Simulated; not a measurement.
**Computed properties of GdRh**

```yaml
crystal:
  lattice:
    - [3.43500, 0.00000, 0.00000]
    - [0.00000, 3.43500, 0.00000]
    - [0.00000, 0.00000, 3.43500]
  atoms:
    - { symbol: Gd, position: [0.00000, 0.00000, 0.00000] }
    - { symbol: Rh, position: [0.50000, 0.50000, 0.50000] }
```

Atoms are numbered in the order listed.

The conventional cell has a = 3.435 Å, b = 3.435 Å, c = 3.435 Å, α = 90.00°, β = 90.00°, γ = 90.00°. Gd (atom 1) is surrounded by 8 Rh at 2.97 Å. Around Rh (atom 2) lie 8 Gd at 2.97 Å.

The cell is COD entry 1523669, as deposited and not checked against the literature; nothing was relaxed.

Semilocal functionals without a Hubbard term describe localised f shells poorly; where the shell is localised, the real material differs.

The magnetic state is the one reached from the start moments; no search over orders was made, so it needn't be the ground state.

Spin–orbit coupling is left out, though it moves levels of the heavy atoms by tenths of an eV or more.

Methods: DFT, PBE, all-electron LAPW, scalar-relativistic; DFT, PBE, PAW with the program's default frozen-core files, scalar-relativistic.

For LAPW: a Γ-centred 10×10×10 k mesh, Fermi–Dirac smearing of 0.05 eV, basis error target 1 meV/atom, spin-polarised from start moments Gd1 7 μB. PAW takes a cutoff of 420 eV at this cell. The runs share mesh, smearing and spin set-up. Values come from LAPW unless marked.

* Band gap: none: bands cross the Fermi level, a metal
* Löwdin charges (with 0.08 e of the cell spilling out of the atomic basis, so their sizes and signs hang on that basis): Gd1 0.13, Rh2 -0.06 e
* Moment of the cell: 7.00 μB
* Moments in the spheres: Gd1 7.02, Rh2 -0.10 μB
* Density of states at the Fermi level (0.2 eV bin): 0.87 states/eV per cell
* Volume per atom: 136.8 bohr³

Q: Predict this quantity. Bader charges (from the PAW run).

A: Gd1 +1.31, Rh2 -1.31 e.

Q: Predict this quantity. Pressure at this cell.

A: 2.66 GPa.

Of two timed runs behind this (inputs of 2 atoms), the shorter took 28 s of wall time and the longer 1.9 min, on one thread of Arm Neoverse V1. Launch command: `dft run input.yaml --threads 1 --pin off --max-ram 3072MiB --backend cpu --events-out ev --progress --plain --runs-dir out`. The hosts were shared with other jobs. The program was a development build.
